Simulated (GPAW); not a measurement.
**Zr in GPAW: the effect of strain uniaxial x**

Zr:

```
Zr
1.0
    -1.70140    1.81000    1.81000
     1.70140   -1.81000    1.81000
     1.70140    1.81000   -1.81000
Zr
1
Cartesian
  0.0000 0.0000 0.0000
```

This isn't the form of Zr at room conditions, which is hcp.

Alike in all runs:

| Item | Value |
| --- | --- |
| Program | GPAW 26.7.0 |
| Task | band structure |
| Functional | PBE |
| Potentials or basis | GPAW PAW data sets (gpaw-data 1.2.1) |
| Cutoff | 600 eV |
| Basis | pw |
| k mesh | 10 × 10 × 10 |
| Occupations | fermi-dirac, width 0.05 eV |
| Spin | no spin polarisation |
| Maxiter | 150 |
| Band path | GXYSGZS1NPY1Z,XP |
| Band points | 100 |

Question: One run gave: pressure -2.1 GPa. Which strain uniaxial x did it use?
A. 0.02
B. -0.02
C. -0.01
D. 0.06
E. 0.04

Answer: B.

```csv
strain uniaxial x,pressure (GPa)
-0.06,1.6
-0.04,-0.4
-0.02,-2.1
-0.01,-2.9
0,-3.6
0.01,-4.4
0.02,-5.1
0.04,-6.4
0.06,-7.5
```

Caveats: the density grid can change from cell to cell, which puts small steps into energies and stress.

Cost: 9 timed runs behind this (PBE band structure) took 24 to 35 s of wall time each (median 34 s), on one thread of Arm Neoverse V1. The hosts were shared with other jobs.
